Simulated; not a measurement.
**How KBr relaxes around defects on K sites**

Host: KBr (CsCl type, Pm-3m), a computed cell from the Materials Project. Each run holds one defect in a supercell and relaxes the ions at the host's lattice; DFT with the program (plane waves and PAW, scalar-relativistic, PBE). Charged cells have a uniform background.

```
  defect  cell charge  atoms in the cell  neighbours in the host (Å)  after relaxing (Å)  change (%)  gap on the mesh (eV)
Li for K            0                 32                8 Br at 3.50                   ?           ?                     ?
Na for K            0                 32                8 Br at 3.50                3.44        -1.8                   3.7
Mg for K           +1                 32                8 Br at 3.50                3.18        -9.3                   2.8
Cs for K            0                 32                8 Br at 3.50                3.60        +2.7                   3.9
```

Task: Estimate the withheld values for Li for K.

Result: after relaxing (Å): 3.40; change (%): -2.9; gap on the mesh (eV): 3.7. The neighbours move outwards for Cs for K. They move inwards for Li for K, Na for K and Mg for K (+1). The widest shell is that of Cs for K (+2.7 %), the tightest that of Mg for K (+1) (-9.3 %).

The perfect cells hold 32 atoms, so the defects feel their images. The atoms started on their sites, so minima off the site may be missed. Runs in which the defect rebuilt its surroundings (a neighbour moved by more than 0.75 Å, or the shell split) are left out, so the table shows the tamer cases.

Timing: 4 timed runs behind this (inputs of 32 atoms) needed 37 s to 2.8 min of wall time each, on one thread of various AMD EPYC, Arm Neoverse and Intel Xeon processors. Launch command: `dft run input.yaml --threads 1 --pin off --max-ram 3072MiB --backend cpu --events-out ev --progress --plain --runs-dir out`. The machines were shared with other jobs. The program was a development build.
